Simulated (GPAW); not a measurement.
# ErH2 (Fm-3m) in GPAW: convergence with smearing function

Aim: find how far smearing function must go before the results for ErH2 settle, at PBE. This setting moves, with any that are tied to it; all else stays.

Program: GPAW 26.7.0. These are calculated values, not measurements. Logs are shortened: lines on timing, memory, paths and dates and some standing lists are left out, and cuts for length are marked. The log counts tension as positive stress, the text compression.

**1. The crystal as given**

It takes space group Fm-3m (No. 225, cubic). The conventional cell has a = 5.123 Å, b = 5.123 Å, c = 5.123 Å, α = 90.00°, β = 90.00°, γ = 90.00°. Er (site symmetry m-3m) is surrounded by 8 H at 2.22 Å. H (site symmetry -43m) is surrounded by 4 Er at 2.22 Å.

**2. With smearing function fermi-dirac**

File run.py:

```python
from ase import Atoms
from ase.dft.bandgap import bandgap
from ase.io import write
from ase.units import GPa
from gpaw import GPAW, PW

atoms = Atoms(['Er', 'H', 'H'],
              cell=[[0.0, 2.5615, 2.5615],
                    [2.5615, 0.0, 2.5615],
                    [2.5615, 2.5615, 0.0]],
              scaled_positions=[[0.0, 0.0, 0.0],
                                [0.75, 0.75, 0.75],
                                [0.25, 0.25, 0.25]],
              pbc=True)
atoms.set_initial_magnetic_moments([3.0, 0.0, 0.0])

calc = GPAW(mode=PW(800),
            xc='PBE',
            kpts={'size': (7, 7, 7), 'gamma': True},
            occupations={'name': 'fermi-dirac', 'width': 0.1},
            nbands=26,
            convergence={'density': 1e-05, 'energy': 1e-05},
            maxiter=100,
            txt='gpaw.txt')
atoms.calc = calc
energy = atoms.get_potential_energy()
forces = atoms.get_forces()
stress = atoms.get_stress()
calc.write('gs.gpw')
write('result.traj', atoms)
print(f'Energy: {energy:.6f} eV')
print('Forces (eV/A):')
print(forces.round(4))
print('Stress (GPa):', (stress / GPa).round(3))
print('Moments:', calc.get_magnetic_moments().round(3))
print('Fermi level:', round(calc.get_fermi_level(), 4), 'eV')
print(f'Gap: {bandgap(calc)[0]:.4f} eV, direct: {bandgap(calc, direct=True)[0]:.4f} eV')
```

Potentials or basis: GPAW PAW data sets (gpaw-data 1.2.1), pw.

On the command line:

```bash
> OMP_NUM_THREADS=1 python run.py
```

Run time: 49 s. Hardware: 1 thread of Arm Neoverse V2, shared host; peak memory 0.21 GiB.

Results (log left out):

```yaml
Free_energy: -11.2640 eV
Pressure: 6.3 GPa
Band_gap_on_the_k_mesh: none (metal or under the smearing width)
Net_moment: 2.42 μB per cell
Site_moments: Er +2.46; H +0.00 μB
```

**3. With smearing function gaussian**

run.py: that of step 2 with these lines changed.

```diff
@@ -19,3 +19,3 @@
             kpts={'size': (7, 7, 7), 'gamma': True},
-            occupations={'name': 'fermi-dirac', 'width': 0.1},
+            occupations={'name': 'methfessel-paxton', 'order': 0, 'width': 0.1},
             nbands=26,
```

Potentials or basis: GPAW PAW data sets (gpaw-data 1.2.1), pw.

On the command line:

```bash
> OMP_NUM_THREADS=1 python run.py
```

Run time: 48 s. Hardware: 1 thread of Arm Neoverse V2, shared host; peak memory 0.21 GiB.

The run converged. Its results:

| Quantity | Value |
| --- | --- |
| Free energy | -11.0374 eV |
| Pressure | 5.9 GPa |
| Band gap on the k mesh | none (metal or under the smearing width) |
| Net moment | 2.39 μB per cell |
| Site moments | Er +2.45; H +0.00 μB |

**4. With smearing function marzari-vanderbilt**

run.py: that of step 3 with these lines changed.

```diff
@@ -19,3 +19,3 @@
             kpts={'size': (7, 7, 7), 'gamma': True},
-            occupations={'name': 'methfessel-paxton', 'order': 0, 'width': 0.1},
+            occupations={'name': 'marzari-vanderbilt', 'width': 0.1},
             nbands=26,
```

On the command line:

```bash
> OMP_NUM_THREADS=1 python run.py
```

It took 49 s on 1 thread of Arm Neoverse V2, shared host; peak memory 0.21 GiB.

Results (log left out):

| Item | Value |
| --- | --- |
| Free energy | -10.9693 eV |
| Pressure | 5.7 GPa |
| Band gap on the k mesh | none (metal or under the smearing width) |
| Net moment | 2.39 μB per cell |
| Site moments | Er +2.45; H +0.00 μB |

**5. With smearing function methfessel-paxton**

run.py: that of step 4 with these lines changed.

```diff
@@ -19,3 +19,3 @@
             kpts={'size': (7, 7, 7), 'gamma': True},
-            occupations={'name': 'marzari-vanderbilt', 'width': 0.1},
+            occupations={'name': 'methfessel-paxton', 'width': 0.1},
             nbands=26,
```

On the command line:

```bash
> OMP_NUM_THREADS=1 python run.py
```

Run time: 48 s. Hardware: 1 thread of Arm Neoverse V2, shared host; peak memory 0.21 GiB.

It converged, with:

| Quantity | Value |
| --- | --- |
| Free energy | -11.0374 eV |
| Pressure | 5.9 GPa |
| Band gap on the k mesh | none (metal or under the smearing width) |
| Net moment | 2.39 μB per cell |
| Site moments | Er +2.45; H +0.00 μB |

**6. With smearing function tetrahedron-method**

run.py: that of step 5 with these lines changed.

```diff
@@ -19,3 +19,3 @@
             kpts={'size': (7, 7, 7), 'gamma': True},
-            occupations={'name': 'methfessel-paxton', 'width': 0.1},
+            occupations={'name': 'tetrahedron-method'},
             nbands=26,
```

Potentials or basis: GPAW PAW data sets (gpaw-data 1.2.1), pw.

On the command line:

```bash
> OMP_NUM_THREADS=1 python run.py
```

Run time: 50 s. Hardware: 1 thread of Arm Neoverse V2, shared host; peak memory 0.21 GiB.

The run converged. Its results:

- Free energy: -10.9327 eV
- Pressure: 5.7 GPa
- Band gap on the k mesh: none (metal or under the smearing width)
- Net moment: 2.32 μB per cell
- Site moments: Er +2.43; H +0.00 μB

**7. With smearing function improved-tetrahedron-method**

run.py: that of step 6 with these lines changed.

```diff
@@ -19,3 +19,3 @@
             kpts={'size': (7, 7, 7), 'gamma': True},
-            occupations={'name': 'tetrahedron-method'},
+            occupations={'name': 'improved-tetrahedron-method'},
             nbands=26,
```

Potentials or basis: GPAW PAW data sets (gpaw-data 1.2.1), pw.

On the command line:

```bash
> OMP_NUM_THREADS=1 python run.py
```

gpaw.txt:

```text
__  _  _
 | _ |_)|_||  |
 |__||  | ||/\| - 26.7.0

Input parameters:
  mode=PW(ecut=800.0),
  convergence={'density': 1e-05, 'energy': 1e-05},
  kpts=MonkhorstPack(size=(7, 7, 7), gamma=True),
  maxiter=100,
  nbands=26,
  occupations=Occupations(name='improved-tetrahedron-method'),
  xc=XC(name='PBE')

Diagonalizing LCAO Hamiltonian
Converting LCAO to pw mode

                   H

           H

       Er

Atoms  # Å, Bohr magnetons
|   | symbol |        x |        y |        z |    initial magnetic moments |
|---|--------|----------|----------|----------|-----------------------------|
| 0 |     Er | 0.000000 | 0.000000 | 0.000000 | ( 0.0000,  0.0000,  3.0000) |
| 1 |      H | 3.842250 | 3.842250 | 3.842250 | ( 0.0000,  0.0000,  0.0000) |
| 2 |      H | 1.280750 | 1.280750 | 1.280750 | ( 0.0000,  0.0000,  0.0000) |

Unit cell  # Å
| periodic |        x |        y |        z |  lengths |    angles |
|----------|----------|----------|----------|----------|-----------|
|      yes | 0.000000 | 2.561500 | 2.561500 | 3.622508 | 60.000000 |
|      yes | 2.561500 | 0.000000 | 2.561500 | 3.622508 | 60.000000 |
|      yes | 2.561500 | 2.561500 | 0.000000 | 3.622508 | 60.000000 |

Number of symmetries: 48
Symmetry operations  # r_c * U_cc + t_c -> r_c
|    | kind |            matrix            |
|----|------|------------------------------|
|  0 |  σ   |  1, 0, 0,  1, 0,-1,  1,-1, 0 |
|  1 |  C2  |  1, 0, 0,  1,-1, 0,  1, 0,-1 |
|  2 |  E   |  1, 0, 0,  0, 1, 0,  0, 0, 1 |
|  3 |  σ   |  1, 0, 0,  0, 0, 1,  0, 1, 0 |
|  4 |  C4  |  1, 0,-1,  1, 0, 0,  1,-1, 0 |
|  5 |  S6  |  1, 0,-1,  1,-1, 0,  1, 0, 0 |
|  6 |  σ   |  1, 0,-1,  0, 1,-1,  0, 0,-1 |
|  7 |  C3  |  1, 0,-1,  0, 0,-1,  0, 1,-1 |
|  8 |  S6  |  1,-1, 0,  1, 0, 0,  1, 0,-1 |
|  9 |  C4  |  1,-1, 0,  1, 0,-1,  1, 0, 0 |
| 10 |  C3  |  1,-1, 0,  0,-1, 1,  0,-1, 0 |
| 11 |  σ   |  1,-1, 0,  0,-1, 0,  0,-1, 1 |
| 12 |  σ   |  0, 1, 0,  1, 0, 0,  0, 0, 1 |
[... 182 lines left out ...]
|iter:  14| |  -10.956562c| -8.12c| -4.04 |  +2.3256|
|iter:  15| |  -10.956561c| -8.08c| -4.57 |  +2.3256|
|iter:  16| |  -10.956561c| -8.44c| -5.06c|  +2.3256|

Converged in 16 steps
Energy contributions relative to reference atoms: (reference = -356121.810031)

Energy contributions:
  Kinetic:         -46.559939
  Coulomb:          41.458324
  Zero:              0.831984
  External:          0.000000
  Xc:               -6.686931
  Entropy:           0.000000
  Spinorbit:         0.000000
  ----------------------------
  Free energy:     -10.956561
  Extrapolated:    -10.956561

dipole moment: (-25.419040, -25.419040, -25.419040)  # |e|*Ang

Total magnetic moment: (0.000000, 0.000000, 2.325562)

Local magnetic moments
|        x |        y |        z |
|----------|----------|----------|
| 0.000000 | 0.000000 | 2.433483 |  # Er   0
| 0.000000 | 0.000000 | 0.002158 |  # H    1
| 0.000000 | 0.000000 | 0.002158 |  # H    2

Fermi level: 7.696
Eigenvalues  # (at kpt = [0.000, 0.000, 0.000])
| band index |      eig [eV] | occ [0-1] |      eig [eV] | occ [0-1] |
|------------|---------------|-----------|---------------|-----------|
|          0 |       -41.187 |     1.000 |       -40.147 |     1.000 |
|        ... |               |           |               |           |
|          3 |       -15.006 |     1.000 |       -14.283 |     1.000 |
|          4 |        -0.412 |     1.000 |        -0.451 |     1.000 |
|          5 |         4.733 |     1.000 |         5.864 |     1.000 |
|          6 |         5.804 |     1.000 |         7.574 |     1.000 |
|          7 |         5.804 |     1.000 |         7.574 |     1.000 |
|          8 |         5.804 |     1.000 |         7.574 |     1.000 |
|          9 |         5.821 |     1.000 |         7.789 |     0.000 |
|         10 |         5.821 |     1.000 |         7.789 |     0.000 |
|         11 |         5.821 |     1.000 |         7.789 |     0.000 |
|         12 |         7.966 |     0.920 |         9.050 |     0.000 |
|         13 |         9.965 |     0.000 |        10.105 |     0.000 |
|         14 |         9.965 |     0.000 |        10.105 |     0.000 |
|         15 |         9.965 |     0.000 |        10.105 |     0.000 |
|         16 |        12.924 |     0.000 |        13.043 |     0.000 |
|         17 |        12.924 |     0.000 |        13.043 |     0.000 |
|        ... |               |           |               |           |
|         25 |        29.799 |     0.000 |        30.062 |     0.000 |

No gap
No difference between direct/indirect transitions

Forces  # eV/Ang
|        x |       y |        z |
|----------|---------|----------|
| -0.00000 | 0.00000 |  0.00000 |  # Er   0
|  0.00000 | 0.00000 | -0.00000 |  # H    1
|  0.00000 | 0.00000 |  0.00000 |  # H    2

Stress tensor  # eV/Ang^3
|         x |         y |         z |
|-----------|-----------|-----------|
| -0.035077 |  0.000000 |  0.000000 |
|  0.000000 | -0.035077 | -0.000000 |
|  0.000000 | -0.000000 | -0.035077 |

# Writing to gs.gpw (mode='')
```

stdout:

```text
Energy: -10.956561 eV
Forces (eV/A):
[[-0.  0.  0.]
 [ 0.  0. -0.]
 [ 0.  0.  0.]]
Stress (GPa): [-5.62 -5.62 -5.62 -0.    0.    0.  ]
Moments: [2.433e+00 2.000e-03 2.000e-03]
Fermi level: 7.6961 eV
Gap: 0.0000 eV, direct: 0.0000 eV
```

It took 49 s on 1 thread of Arm Neoverse V2, shared host; peak memory 0.21 GiB.

What came out:

| Property | Result |
| --- | --- |
| Free energy | -10.9566 eV |
| Pressure | 5.6 GPa |
| Band gap on the k mesh | none (metal or under the smearing width) |
| Net moment | 2.33 μB per cell |
| Site moments | Er +2.43; H +0.00 μB |

**8. With smearing function fixed**

run.py: that of step 7 with these lines changed.

```diff
@@ -19,3 +19,3 @@
             kpts={'size': (7, 7, 7), 'gamma': True},
-            occupations={'name': 'improved-tetrahedron-method'},
+            occupations={'width': 0.0},
             nbands=26,
```

On the command line:

```bash
> OMP_NUM_THREADS=1 python run.py
```

Wall time 3.4 min (1 thread of Arm Neoverse V2, shared host); peak memory 0.21 GiB.

The run did not converge.

**9. Result**

| smearing function | energy less the tightest run, at zero smearing (meV/atom) | pressure (GPa) | largest site moment (μB) | SCF cycles | CPU time (s) | peak memory (GiB) |
| --- | --- | --- | --- | --- | --- | --- |
| fermi-dirac | -33.66 | 6.30 | 2.46 | 16 | 49 | 0.21 |
| gaussian | -5.35 | 5.89 | 2.45 | 16 | 48 | 0.21 |
| marzari-vanderbilt | -4.23 | 5.69 | 2.45 | 16 | 49 | 0.21 |
| methfessel-paxton | -5.35 | 5.89 | 2.45 | 16 | 48 | 0.21 |
| tetrahedron-method | 7.96 | 5.71 | 2.43 | 16 | 50 | 0.21 |
| improved-tetrahedron-method | 0.00 | 5.62 | 2.43 | 16 | 49 | 0.21 |
| fixed | not converged | - | - | - | - | - |

Against the tightest run, the pressure stays within 0.1 GPa from tetrahedron-method on; the largest site moment stays within 0.02 μB from tetrahedron-method on. Not settled before the last step: the energy (to 1 meV/atom). Narrower smearing needs a denser k mesh, so at a fixed mesh the narrowest width isn't the most accurate. The tightest run that finished is the yardstick and may itself not be fully converged.

Caveats: one-centre terms of the f shell are cut off; the magnetic or orbital state may not be the lowest; spin-orbit coupling is left out, which moves the levels of the heavy elements; without U or exact exchange the f levels are misplaced, which can close gaps and shift moments and volumes.
